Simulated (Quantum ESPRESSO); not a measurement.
MgBr2 under changes of volume

One of the cells (26.232 Å³/atom); the others are scaled copies at fixed shape and fractional positions:

```
CELL_PARAMETERS angstrom
3.81000 0.00000 0.00000
-1.90500 3.29956 0.00000
0.00000 0.00000 6.26000
ATOMIC_POSITIONS crystal
Br 0.66667 0.33333 0.75000
Br 0.33333 0.66667 0.25000
Mg 0.00000 0.00000 0.00000
```

* Program: Quantum ESPRESSO 7.5
* Functional: PBEsol
* Potentials or basis: GBRV 1.5 PBEsol
* Cutoff: 612 eV
* Density cutoff: 4898 eV
* k mesh: 8 × 8 × 5
* Occupations: fermi-dirac, width 0.05 eV
* Spin: no spin polarisation

```csv
volume (Å³/atom),energy over the lowest point (meV/atom),pressure (GPa),gap on the mesh (eV),largest force (eV/Å)
24.658,4.73,1.6,4.38,0.094
25.183,?,?,?,?
25.707,0.00,-0.2,4.20,0.307
26.232,1.84,-1.0,4.12,0.402
26.757,6.10,-1.7,4.04,0.489
27.281,12.53,-2.3,3.96,0.571
27.806,20.90,-2.9,3.89,0.647
```

Task: What does the run at 25.183 Å³/atom give?

Result: Energy over the lowest point 0.86 meV/atom; pressure 0.7 GPa; gap on the mesh 4.29 eV; largest force 0.204 eV/Å.

Worked out: A Birch-Murnaghan fit of order 3 (a polynomial in V^(-2/3)) to the other rows has its minimum at 25.60 Å³/atom with B0 = V·E''(V) = 41 GPa and B' = 4.4 at fixed shape and positions, which overstates the stiffness. It gives 0.86 meV/atom at 25.183 Å³/atom, against the run's 0.86, and -dE/dV = 0.7 GPa, against 0.7. A straight line through the other rows of the gap, of slope -4.08 eV per unit of ln V (its deformation potential), gives 4.29 eV, against the run's 4.29.

Energies are extrapolated to zero smearing.

Caveats: an odd mesh through Γ misses points on the zone boundary, where band edges often lie; the cell's inner coordinates are idealised or old, which leaves forces on the atoms; this functional lacks dispersion, which binds the layers, so the pressure and a relaxed spacing across them are unreliable. Spin-orbit coupling on Br is left out.

Run times: 7 timed runs behind this (PBEsol single point; inputs of 3 atoms) needed 31 to 50 s of wall time each (median 41 s), on 2 MPI ranks of AMD EPYC 7R43 (Zen 3). Launch command: `OMP_NUM_THREADS=1 mpirun -n 2 pw.x -nk 2 -in pw.in > pw.out`. The hosts were shared, so the times are rough.
